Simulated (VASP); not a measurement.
# CuO (Tenorite) under changes of volume

One of the cells (10.902 Å³/atom); the others are scaled copies at fixed shape and fractional positions:

```
Cu O
1.0
     2.10808   -1.99819    0.16214
     2.10808    1.99819    0.16214
    -0.40395    0.00000    5.14538
Cu O
2 2
Direct
  0.50000 0.00000 0.50000
  0.00000 0.50000 0.00000
  0.49970 0.50030 0.75000
  0.50030 0.49970 0.25000
```

| Item | Value |
| --- | --- |
| Program | VASP 6.6.1 |
| Functional | PBE |
| Dispersion | D3(BJ) |
| Potentials or basis | VASP PAW PBE potentials, release 64 (Cu, O) |
| Cutoff | 520 eV |
| k mesh | 8 × 8 × 4 |
| Occupations | fermi-dirac, width 0.05 eV |
| Spin | no spin polarisation |

```csv
volume (Å³/atom),energy over the lowest point (meV/atom),pressure (GPa),largest force (eV/Å)
10.466,10.88,7.6,0.006
10.684,2.95,3.7,0.004
10.902,0.00,0.2,0.003
11.121,1.49,-2.8,0.003
11.339,?,?,?
```

Question: What does the run at 11.339 Å³/atom give?

Answer: Energy over the lowest point 6.95 meV/atom; pressure -5.6 GPa; largest force 0.002 eV/Å.

Worked out: A Birch-Murnaghan fit of order 2 (a polynomial in V^(-2/3)) to the other rows has its minimum at 10.93 Å³/atom with B0 = V·E''(V) = 162 GPa at fixed shape and positions, which overstates the stiffness. It gives 7.05 meV/atom at 11.339 Å³/atom, against the run's 6.95, and -dE/dV = -5.5 GPa, against -5.6.

Energies are extrapolated to zero smearing.

Caveats: the run has no spin polarisation; pairwise dispersion overbinds metals, which lowers pressure and volume.

Time and hardware: 5 timed runs behind this (PBE+D3(BJ) equation of state; inputs of 4 atoms) took 23 to 25 s of wall time each (median 24 s), on 2 MPI ranks of AMD EPYC 9R45 (Zen 5). Launch command: `mpirun -np 2 vasp_std > vasp.out`. The hosts were shared with other jobs.
